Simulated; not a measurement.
# AlNi$_{2}$: a faulty run and its cure

Someone meant to compute AlNi$_{2}$ with PBEsol, plane waves and PAW and wrote this input.

```yaml
crystal:
  lattice:
    - [3.9740030242, 0.0, 0.0]
    - [-1.9870015121, 3.4415875737, 0.0]
    - [0.0, 0.0, 4.90425882]
  atoms:
    - { symbol: Al, position: [0.3333333333, 0.6666666667, 0.18987406] }
    - { symbol: Al, position: [0.6666666667, 0.3333333333, 0.81012594] }
    - { symbol: Ni, position: [0.3333333333, 0.6666666667, 0.68511004] }
    - { symbol: Ni, position: [0.6666666667, 0.3333333333, 0.31488996] }
    - { symbol: Ni, position: [0.0, 0.0, 0.5] }
    - { symbol: Ni, position: [0.0, 0.0, 0.0] }
basis:
  ecutwfc: 420
kpoints:
  mp_grid: { grid: [12, 12, 8] }
hamiltonian:
  xc: pbesol
scf:
  occupations: { method: gaussian, width: 0.1 }
  smearing: 0.1
output:
  forces: true
  stress: true
  eigenvalues: true
```

Command:

```bash
dft run input.yaml --threads 1 --pin off --max-ram 2560MiB --backend cpu --events-out ev --progress --plain --runs-dir out
```

From the log:

```text
Error: YAML parse error: error: line 21 column 3: unknown field `smearing`, expected one of max_iter, algorithm, n_extra_bands, self_checks, convergence, lower_state_search, omitted_lower_state_checks, lower_solution_reach, mixing, occupations, eigensolver, initial_density, exx
  --> <input>:21:3
   |
19 | scf:
20 |   occupations: { method: gaussian, width: 0.1 }
21 |   smearing: 0.1
   |   ^ unknown field `smearing`, expected one of max_iter, algorithm, n_extra_bands, self_checks, convergence, lower_state_search, omitted_lower_state_checks, lower_solution_reach, mixing, occupations, eigensolver, initial_density, exx
22 | output:
23 |   forces: true
   |
```

Question: What is wrong, and how is it cured?

Answer: The fault is a key that the program doesn't know. The parser takes only the keys that it knows. The cure is the key removed, its setting being given under the right name.

Fix:

```diff
 scf:
-  smearing: 0.1
```

With the mended input the run converges and gives a pressure of 0.11 GPa, no gap.

The mended run took 47 s on 1 thread of Arm Neoverse N1, with other jobs on the host, peak memory 0.52 GiB.